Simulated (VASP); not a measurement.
# MoSe2 in VASP: notebook

The runs below take MoSe2 through dielectric tensor, optical spectrum, with PBEsol.

Program: VASP 6.6.1. These are calculated values, not measurements. Logs are shortened: lines on timing, memory, paths and dates and some standing lists are left out, and cuts for length are marked.

**1. The structure**

The cell holds a slab with vacuum, 6 atoms: a = 3.321 Å, b = 3.321 Å, c = 22.894 Å, α = 90.00°, β = 90.00°, γ = 120.00°.

**2. Dielectric tensor, PBEsol**

File INCAR:

```
SYSTEM = MoSe2
ALGO = Normal
EDIFF = 1E-8
ENCUT = 520
GGA = PS
ISIF = 2
ISMEAR = 0
LASPH = .TRUE.
LCHARG = .FALSE.
LEPSILON = .TRUE.
LREAL = .FALSE.
LWAVE = .FALSE.
NELM = 100
PREC = Accurate
SIGMA = 0.02
```

File KPOINTS:

```
k-points
0
G
  9 9 2
  0 0 0
```

File POSCAR:

```
MoSe2
1.0
    3.3210629485      0.0000000000      0.0000000000
   -1.6605314743      2.8761248810      0.0000000000
    0.0000000000      0.0000000000     22.8938069200
Mo Se
2 4
Direct
    0.3333333333      0.6666666667      0.8519634500
    0.6666666667      0.3333333333      0.1480365500
    0.6666666667      0.3333333333      0.7797620600
    0.3333333333      0.6666666667      0.0757608300
    0.6666666667      0.3333333333      0.9242391700
    0.3333333333      0.6666666667      0.2202379400
```

Potentials or basis: VASP PAW PBE potentials, release 64 (Mo_sv, Se).

Launch:

```bash
> cat potpaw_PBE.64/Mo_sv/POTCAR potpaw_PBE.64/Se/POTCAR > POTCAR
> mpirun -np 1 vasp_std > vasp.out
```

OUTCAR:

```text
SYSTEM = MoSe2
   EDIFF = 1E-8
   ENCUT = 520
   GGA = PS
   ISIF = 2
   ISMEAR = 0
   LASPH = .TRUE.
   LEPSILON = .TRUE.
   LREAL = .FALSE.
   NELM = 100
   PREC = Accurate

 ion  position               nearest neighbor table
   1  0.333  0.667  0.852-   3 2.53   3 2.53   3 2.53   5 2.53   5 2.53   5 2.53
   2  0.667  0.333  0.148-   6 2.53   6 2.53   6 2.53   4 2.53   4 2.53   4 2.53
   3  0.667  0.333  0.780-   1 2.53   1 2.53   1 2.53
   4  0.333  0.667  0.076-   2 2.53   2 2.53   2 2.53
   5  0.667  0.333  0.924-   1 2.53   1 2.53   1 2.53
   6  0.333  0.667  0.220-   2 2.53   2 2.53   2 2.53

  LATTYP: Found a hexagonal cell.
 ALAT       =     3.3210629485
 C/A-ratio  =     6.8935179113

  Lattice vectors:

 A1 = (   3.3210629485,   0.0000000000,   0.0000000000)
 A2 = (  -1.6605314743,   2.8761248810,   0.0000000000)
 A3 = (   0.0000000000,   0.0000000000,  22.8938069200)

Analysis of symmetry for initial positions (statically):
=====================================================================
 Subroutine PRICEL returns:
 Original cell was already a primitive cell.

 Routine SETGRP: Setting up the symmetry group for a
 hexagonal supercell.

 Subroutine GETGRP returns: Found 12 space group operations
 (whereof 12 operations were pure point group operations)
 out of a pool of 24 trial point group operations.

The static configuration has the point symmetry D_3d.

Analysis of symmetry for dynamics (positions and initial velocities):
=====================================================================
 Subroutine PRICEL returns:
 Original cell was already a primitive cell.

 Routine SETGRP: Setting up the symmetry group for a
 hexagonal supercell.

 Subroutine GETGRP returns: Found 12 space group operations
 (whereof 12 operations were pure point group operations)
 out of a pool of 24 trial point group operations.

The dynamic configuration has the point symmetry D_3d.

 Subroutine INISYM returns: Found 12 space group operations
 (whereof 12 operations are pure point group operations),
 and found     1 'primitive' translations

----------------------------------------------------------------------------------------

                                     Primitive cell

  volume of cell :     218.6769

  direct lattice vectors                    reciprocal lattice vectors
     3.321062948  0.000000000  0.000000000     0.301108415  0.173845024  0.000000000
    -1.660531474  2.876124881  0.000000000     0.000000000  0.347690049  0.000000000
     0.000000000  0.000000000 22.893806920     0.000000000  0.000000000  0.043679935

  length of vectors
     3.321062948  3.321062949 22.893806920     0.347690049  0.347690049  0.043679935

  position of ions in fractional coordinates (direct lattice)
     0.333333333  0.666666667  0.851963450
     0.666666667  0.333333333  0.148036550
     0.666666667  0.333333333  0.779762060
     0.333333333  0.666666667  0.075760830
     0.666666667  0.333333333  0.924239170
     0.333333333  0.666666667  0.220237940

  ion indices of the primitive-cell ions
   primitive index   ion index
                 1           1
                 2           2
                 3           3
                 4           4
                 5           5
                 6           6

----------------------------------------------------------------------------------------

 KPOINTS: k-points

Automatic generation of k-mesh.
 Grid dimensions read from file:
 generate k-points for:    9    9    2

 Generating k-lattice:

  Cartesian coordinates                     Fractional coordinates (reciprocal lattice)
     0.033456491  0.019316114  0.000000000     0.111111111  0.000000000  0.000000000
     0.000000000  0.038632228  0.000000000     0.000000000  0.111111111  0.000000000
     0.000000000  0.000000000  0.021839968     0.000000000  0.000000000  0.500000000

  Length of vectors
     0.038632228  0.038632228  0.021839968

  Shift w.r.t. Gamma in fractional coordinates (k-lattice)
     0.000000000  0.000000000  0.000000000

 Subroutine IBZKPT returns following result:
 ===========================================

 Found     24 irreducible k-points:

 Following reciprocal coordinates:
            Coordinates               Weight
  0.000000  0.000000  0.000000      1.000000
  0.111111 -0.000000  0.000000      6.000000
[... 45 lines left out ...]
   NFREE  =      0    steps in history (QN), initial steepest desc. (CG)
   ISIF   =      2    stress and relaxation
   ISYM   =      2    0-nonsym 1-usesym 2-fastsym
   POTIM  = 0.5000    time-step for ionic-motion
   TEBEG  =    0.0;   TEEND  =   0.0 temperature during run
   PSTRESS=    0.0 pullay stress
   NELECT =      52.0000    total number of electrons
   NUPDOWN=      -1.0000    fix difference up-down
   EMIN   =  10.00;   EMAX   =-10.00  energy-range for DOS
   EFERMI =   0.00;   METHOD = LEGACY
   ISMEAR =     0;   SIGMA  =   0.02  broadening in eV -4-tet -1-fermi 0-gaus
   EFERMI_NEDOS =   21; number of points for ismear=-14 and -15
   IALGO  =     38    algorithm
   IMIX   =      4    mixing-type and parameters
     AMIX     =   0.40;   BMIX     =  1.00
     AMIX_MAG =   1.60;   BMIX_MAG =  1.00
  volume/ion in A,a.u.               =      36.45       245.95
  Fermi-wavevector in a.u.,A,eV,Ry     =   1.014242  1.916640 13.996138  1.028687
  Thomas-Fermi vector in A             =   2.147458
   LORBIT       =      0    0 simple, 1 ext, 2 COOP (PROOUT), +10 PAW based schemes
   GGA     = PS    functional components
   LHFCALC =     F    Hartree Fock is set to
   AEXX    =    0.0000 exact exchange contribution
   IVDW    =     0    specifies the selected vdW correction
   LEPSILON=     T    determine dielectric tensor
   LRPA    =     F    only Hartree local field effects (RPA)
 non-spin polarized calculation
 Gauss-broadening in eV      SIGMA  =   0.02
  energy-cutoff  :      520.00
  volume of cell :      218.68
 maximum number of plane-waves:      5910
 NGX is ok and might be reduce to    28
   NGX = 13   NGY = 13   NGZ = 85

--------------------------------------- Ionic step        1  -------------------------------------------

 number of electron      51.9999999 magnetization

 E-fermi :   1.1577     XC(G=0):  -6.5258

 val. band max:        1.0136910402   @ k =   0.0000   0.0000   0.0000
 cond. band min:       2.2860839721   @ k =   0.3333   0.3333   0.0000
 fundamental gap:      1.2723929319
 Fermi energy:         1.1576922406

 k-point     1 :       0.0000    0.0000    0.0000
  band No.  band energies     occupation
      1     -59.8615      2.00000
      2     -59.8615      2.00000
      3     -34.0397      2.00000
      4     -34.0396      2.00000
      5     -33.8768      2.00000
      6     -33.8768      2.00000
[... 805 lines left out ...]
     30       3.6715      0.00000
     31       3.9430      0.00000

  FORCE on cell =-STRESS in cart. coord.  units (eV):
  Direction    XX          YY          ZZ          XY          YZ          ZX
  --------------------------------------------------------------------------------------
  -------------------------------------------------------------------------------------
  Total       -2.7679113     -2.7679113     -0.8716651      0.0000000      0.0000000     -0.0000000
  in kB      -20.2796238    -20.2796238     -6.3864185      0.0000000      0.0000000     -0.0000000
  external PRESSURE =     -15.6485553 kB  Pullay stress =       0.0000000 kB

 VOLUME and BASIS-vectors are now :
 -----------------------------------------------------------------------------
  energy-cutoff  :      520.00
  volume of cell :      218.68
      direct lattice vectors                 reciprocal lattice vectors
     3.321062948  0.000000000  0.000000000     0.301108415  0.173845024  0.000000000
    -1.660531474  2.876124881  0.000000000     0.000000000  0.347690049  0.000000000
     0.000000000  0.000000000 22.893806920     0.000000000  0.000000000  0.043679935

 POSITION                                       TOTAL-FORCE (eV/Angst)
 -----------------------------------------------------------------------------------
     -0.00000      1.91742     19.50469         0.000000      0.000000      0.004411
      1.66053      0.95871      3.38912        -0.000000      0.000000     -0.004411
      1.66053      0.95871     17.85172        -0.000000     -0.000000      0.107652
     -0.00000      1.91742      1.73445        -0.000000      0.000000      0.074536
      1.66053      0.95871     21.15935        -0.000000      0.000000     -0.074536
     -0.00000      1.91742      5.04208        -0.000000      0.000000     -0.107652
 -----------------------------------------------------------------------------------
    total drift:                                0.000000     -0.000000      0.000000

  FREE ENERGIE OF THE ION-ELECTRON SYSTEM (eV)
  ---------------------------------------------------
  free  energy   TOTEN  =       -43.1788153282 eV

  energy  without entropy=      -43.1788153282  energy(sigma->0) =      -43.17881533

 HEAD OF MICROSCOPIC STATIC DIELECTRIC TENSOR (INDEPENDENT PARTICLE, excluding Hartree and local field effects)
 ------------------------------------------------------
          10.412383    -0.000000    -0.000000
          -0.000000    10.412383     0.000000
          -0.000000     0.000000     5.926898
 ------------------------------------------------------

 Free energy of the ion-electron system (eV)
  ---------------------------------------------------
  ---------------------------------------------------
  free energy    TOTEN  =        -5.72220410 eV

  energy without entropy =       -5.72220410

------------------------ aborting loop because EDIFF is reached ----------------------------------------

--------------------------------------- Ionic step        2  -------------------------------------------

------------------------ aborting loop because EDIFF is reached ----------------------------------------

--------------------------------------- Ionic step        3  -------------------------------------------

 Free energy of the ion-electron system (eV)
  ---------------------------------------------------
  ---------------------------------------------------
  free energy    TOTEN  =        -0.61097277 eV

  energy without entropy =       -0.61097277

------------------------ aborting loop because EDIFF is reached ----------------------------------------

 PIEZOELECTRIC TENSOR FIELD DIRECTION 3  (e Angst)
 -----------------------------------------------------------------------------
    -0.00807  0.00000 -0.00000           (  0.00000 -0.00000  0.00000)
     0.00000 -0.00807  0.00000           ( -0.00000  0.00000  0.00000)
     0.00000  0.00000 -0.00131           (  0.00000  0.00000 -0.00000)

 PIEZOELECTRIC TENSOR FIELD DIRECTION 3  (C/m^2)
 -----------------------------------------------------------------------------
    -0.00059  0.00000 -0.00000
     0.00000 -0.00059  0.00000
     0.00000  0.00000 -0.00010

 MACROSCOPIC STATIC DIELECTRIC TENSOR (including local field effects in DFT)
 ------------------------------------------------------
           9.900571    -0.000000     0.000000
          -0.000000     9.900571     0.000000
           0.000000     0.000000     1.962354
 ------------------------------------------------------

 PIEZOELECTRIC TENSOR (including local field effects)  for field in x, y, z        (e  Angst)
          XX          YY          ZZ          XY          YZ          ZX
  --------------------------------------------------------------------------------
  x     0.00000     0.00000     0.00000     0.00000     0.00000     0.00000
  y     0.00000     0.00000     0.00000     0.00000     0.00000     0.00000
  z     0.00000     0.00000     0.00000     0.00000     0.00000     0.00000

 PIEZOELECTRIC TENSOR (including local field effects)  for field in x, y, z        (C/m^2)
          XX          YY          ZZ          XY          YZ          ZX
  --------------------------------------------------------------------------------
  x     0.00000     0.00000     0.00000     0.00000     0.00000     0.00000
  y     0.00000     0.00000     0.00000     0.00000     0.00000     0.00000
  z     0.00000     0.00000     0.00000     0.00000     0.00000     0.00000

 BORN EFFECTIVE CHARGES (including local field effects) (in |e|, cummulative output)
 ---------------------------------------------------------------------------------
 ion    1
    1    -1.80655     0.00000     0.00000
    2     0.00000    -1.80655     0.00000
    3     0.00000     0.00000    -0.46336
 ion    2
    1    -1.80655     0.00000     0.00000
    2     0.00000    -1.80655     0.00000
    3    -0.00000     0.00000    -0.46336
 ion    3
    1     0.90323    -0.00000     0.00000
    2    -0.00000     0.90323    -0.00000
    3    -0.00000     0.00000     0.32845
 ion    4
    1     0.90331    -0.00000     0.00000
    2    -0.00000     0.90331     0.00000
    3    -0.00000     0.00000     0.13491
 ion    5
    1     0.90331    -0.00000    -0.00000
    2    -0.00000     0.90331     0.00000
    3    -0.00000     0.00000     0.13491
 ion    6
    1     0.90323    -0.00000     0.00000
    2    -0.00000     0.90323    -0.00000
    3     0.00000    -0.00000     0.32845
```

Wall time 47 min (1 thread of Intel Xeon Platinum 8488C (Sapphire Rapids), shared host); peak memory 0.98 GiB.

What came out:

* Band gap on the k mesh: 1.27 eV, indirect (least direct gap 1.40 eV)
* Electronic dielectric tensor (diagonal): 9.90, 9.90, 1.96
* Born charges (mean of the diagonal): Mo -1.36; Se +0.71, +0.65 e

Electronic dielectric tensor:
```
9.90 0.00 0.00
0.00 9.90 0.00
0.00 0.00 1.96
```

Born effective charge tensors (e):
atom 1, Mo
```
-1.81  0.00  0.00
 0.00 -1.81  0.00
 0.00  0.00 -0.46
```
atom 2, Mo
```
-1.81  0.00  0.00
 0.00 -1.81  0.00
 0.00  0.00 -0.46
```
atom 3, Se
```
0.90 0.00 0.00
0.00 0.90 0.00
0.00 0.00 0.33
```
atom 4, Se
```
0.90 0.00 0.00
0.00 0.90 0.00
0.00 0.00 0.13
```
atom 5, Se
```
0.90 0.00 0.00
0.00 0.90 0.00
0.00 0.00 0.13
```
atom 6, Se
```
0.90 0.00 0.00
0.00 0.90 0.00
0.00 0.00 0.33
```

Caveat: the PAW data sets were made with another functional, which shifts forces and pressure a little. A hybrid or GW would open this gap; PBEsol tends to underestimate it.

[end of part 1 of 2]
